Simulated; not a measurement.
## Sensitivity of the gradients in RbCdH₂I₃O to the input

This input was run with an electronic-structure code:

```yaml
crystal:
  lattice:
    - [5.547301, -5.121581, 0.0]
    - [5.547301, 5.121581, 0.0]
    - [-0.078915, 0.0, 8.986593]
  atoms:
    - { symbol: Rb, position: [0.712852, 0.491865, 0.173987] }
    - { symbol: Rb, position: [0.491865, 0.712852, 0.673987] }
    - { symbol: Cd, position: [0.965867, 0.033505, 0.49995] }
    - { symbol: Cd, position: [0.033505, 0.965867, 0.99995] }
    - { symbol: H, position: [0.487594, 0.870345, 0.321975] }
    - { symbol: H, position: [0.870345, 0.487594, 0.821975] }
    - { symbol: H, position: [0.347496, 0.730622, 0.320807] }
    - { symbol: H, position: [0.730622, 0.347496, 0.820807] }
    - { symbol: I, position: [0.621036, 0.19719, 0.505445] }
    - { symbol: I, position: [0.19719, 0.621036, 0.005445] }
    - { symbol: I, position: [0.167959, 0.153753, 0.75132] }
    - { symbol: I, position: [0.153753, 0.167959, 0.25132] }
    - { symbol: I, position: [0.990875, 0.66205, 0.505752] }
    - { symbol: I, position: [0.66205, 0.990875, 0.005752] }
    - { symbol: O, position: [0.470762, 0.746029, 0.348264] }
    - { symbol: O, position: [0.746029, 0.470762, 0.848264] }
kpoints:
  mp_grid: { grid: [3, 3, 2], shift: [0.5, 0.5, 0.5] }
scf:
  occupations: { method: fermi_dirac, width: 0.02 }
hamiltonian:
  xc: pbe
  pseudopotentials: { kind: paw, frozen_core: stored }
output:
  forces: true
  stress: true
  populations: true
  efg:
    quadrupole_moments_barn: { Rb: 0.1335, H: 0.00285783, I: -0.68822, O: -0.02558 }
```

```sh
dft run input.yaml --threads 1 --pin off --max-ram 3072MiB --backend cpu --events-out ev --progress --plain --runs-dir out
```

It converged. Of its output the block on the nuclei alone is shown, without the SCF iterations, energies, forces and stress (one atom of each set):

```
--- PAW observables at the nuclei: V_zz in 10²¹ V/m², potentials from the cell's mean, atoms counted from 1 ---
  atom   1  Rb V_zz =    -3.804748   η = 0.7047   by run symmetry: allowed   C_q = -12.2818 MHz
            electrostatic potential = -5303.541549 V   contact ρ = none
  atom   3  Cd V_zz =    -4.565721   η = 0.7755   by run symmetry: allowed
            electrostatic potential = -7700.232947 V   contact ρ = none
  atom   5  H  V_zz =    +3.705274   η = 0.1225   by run symmetry: allowed   C_q = +0.2560 MHz
            electrostatic potential = -36.338578 V   contact ρ = none
  atom   7  H  V_zz =    +4.003955   η = 0.1198   by run symmetry: allowed   C_q = +0.2767 MHz
            electrostatic potential = -36.395295 V   contact ρ = none
  atom   9  I  V_zz =   +38.723651   η = 0.0514   by run symmetry: allowed   C_q = -644.4036 MHz
            electrostatic potential = -8884.948600 V   contact ρ = none
  atom  11  I  V_zz =   -31.611238   η = 0.7018   by run symmetry: allowed   C_q = +526.0453 MHz
            electrostatic potential = -8884.445427 V   contact ρ = none
  atom  13  I  V_zz =   +38.261913   η = 0.0923   by run symmetry: allowed   C_q = -636.7198 MHz
            electrostatic potential = -8884.917985 V   contact ρ = none
  atom  15  O  V_zz =   -15.854655   η = 0.7819   by run symmetry: allowed   C_q = +9.8064 MHz
            electrostatic potential = -617.997966 V   contact ρ = none
```

(1) Can these gradients be trusted, and how do they compare with a run on standard settings?

## Answers

(1) They agree with the standard run. Against the standard input the change is `kpoints.mp_grid.shift`: not typed → [0.5, 0.5, 0.5]. A site carries the number of its first atom; V_zz in 10²¹ V/m².

```json
{"site": "Rb", "atom": "1", "V_zz standard": "-3.81", "η standard": "0.71", "V_zz here": "-3.80", "η here": "0.70"}
{"site": "Cd", "atom": "3", "V_zz standard": "-4.54", "η standard": "0.72", "V_zz here": "-4.57", "η here": "0.78"}
{"site": "H5", "atom": "5", "V_zz standard": "3.71", "η standard": "0.12", "V_zz here": "3.71", "η here": "0.12"}
{"site": "H7", "atom": "7", "V_zz standard": "4.00", "η standard": "0.12", "V_zz here": "4.00", "η here": "0.12"}
{"site": "I9", "atom": "9", "V_zz standard": "38.8", "η standard": "0.06", "V_zz here": "38.7", "η here": "0.05"}
{"site": "I11", "atom": "11", "V_zz standard": "-31.2", "η standard": "0.65", "V_zz here": "-31.6", "η here": "0.70"}
{"site": "I13", "atom": "13", "V_zz standard": "38.3", "η standard": "0.10", "V_zz here": "38.3", "η here": "0.09"}
{"site": "O", "atom": "15", "V_zz standard": "-15.86", "η standard": "0.78", "V_zz here": "-15.85", "η here": "0.78"}
```

The largest change of V_zz is on I11, from -31.2 to -31.6. In per cent, |V_zz| changes by 0 on Rb, 0 on Cd, 0 on H, 0 to +1 on I, 0 on O (all sites that start above 0.5). SCF iterations: 7 and 8.

On the reference run: The largest force is 0.5 eV/Å, so the atoms aren't at the calculated equilibrium and relaxing them would move these values. Without spin–orbit coupling the gradients at and beside I can be off by some per cent, at some sites by more. The lattice is static: at room temperature water may turn and average the couplings of its hydrogen.

Run times: of two timed runs behind this (inputs of 16 atoms), the shorter needed 1.9 min of wall time and the longer 2.1 min, on one thread of AMD EPYC (Zen 3). The hosts were shared, so the times are rough. The program was a development build.
